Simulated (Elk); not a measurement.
Where the states of Ca lie

```cif
data_structure
_symmetry_space_group_name_H-M 'P 1'
_symmetry_Int_Tables_number 1
_cell_length_a 3.9434
_cell_length_b 3.9434
_cell_length_c 3.9434
_cell_angle_alpha 60.000
_cell_angle_beta 60.000
_cell_angle_gamma 60.000
_cell_volume 43.36
loop_
_atom_site_label
_atom_site_type_symbol
_atom_site_fract_x
_atom_site_fract_y
_atom_site_fract_z
_atom_site_occupancy
Ca1 Ca 0.00000 0.00000 0.00000 1
```

The runs use the primitive cell with vectors (0.000, 2.788, 2.788), (2.788, 0.000, 2.788), (2.788, 2.788, 0.000) Å, to which the k mesh refers.

Conventional cell: a = 5.577 Å, b = 5.577 Å, c = 5.577 Å, α = 90.00°, β = 90.00°, γ = 90.00°. Ca (atom 1) is surrounded by 12 Ca at 3.94 Å.

Structure from Materials Project entry mp-45 (possibly hypothetical), not relaxed further.

The calculation used DFT, PBE, all-electron APW+lo, Dirac cores, scalar-relativistic bands (Elk 11.2.3 with local patches).

Sampling and basis: a Γ-centred 9×9×9 k mesh, Fermi–Dirac smearing of 0.0816 eV, R·Kmax = 8 on the mean sphere radius, lmax = 10, no spin polarisation; local orbitals for empty d or f shells were added to the species files; no run of a second program bears this one out, and levels, gaps and moments can depend on Elk's basis and start.

States per eV and cell, averaged over 0.4 eV, from -4.0 to 3.9 eV, with energies (bin centres) from the Fermi level; empty bins are left out. The partial columns, the largest 3 alone, are parts inside the muffin-tin spheres by angular momentum, or the part between the spheres (interstitial), summed over atoms of an element.

```tsv
E (eV)	total	interstitial	Ca d	Ca p
-3.9	0.05	0.04	0.00	0.00
-3.5	0.15	0.13	0.00	0.00
-3.1	0.23	0.20	0.00	0.00
-2.7	0.30	0.27	0.00	0.01
-2.3	0.37	0.32	0.01	0.01
-2.0	0.45	0.39	0.01	0.01
-1.6	0.56	0.47	0.03	0.02
-1.2	0.73	0.61	0.06	0.02
-0.8	0.88	0.72	0.09	0.03
-0.4	0.95	0.75	0.14	0.03
0.0	0.89	0.69	0.15	0.04
0.4	1.65	1.15	0.42	0.06
0.7	2.32	1.52	0.72	0.07
1.1	2.08	1.29	0.73	0.06
1.5	1.62	0.88	0.72	0.02
1.9	1.35	0.63	0.70	0.01
2.3	1.80	0.71	1.08	0.01
2.7	2.79	1.06	1.70	0.02
3.1	2.29	0.79	1.46	0.02
3.4	2.40	0.65	1.72	0.01
3.8	3.49	0.79	2.68	0.01
```

Problem. Which of the resolved shells contributes most within 0.3 eV of the Fermi level?

Solution. Ca d, with 19 % of all states there; Ca p follows with 4 %.

The Elk run behind this needed 31 s of wall time on one thread of Arm Neoverse V1. Command: `OMP_NUM_THREADS=1 elk`. The host was shared, so the time is rough.
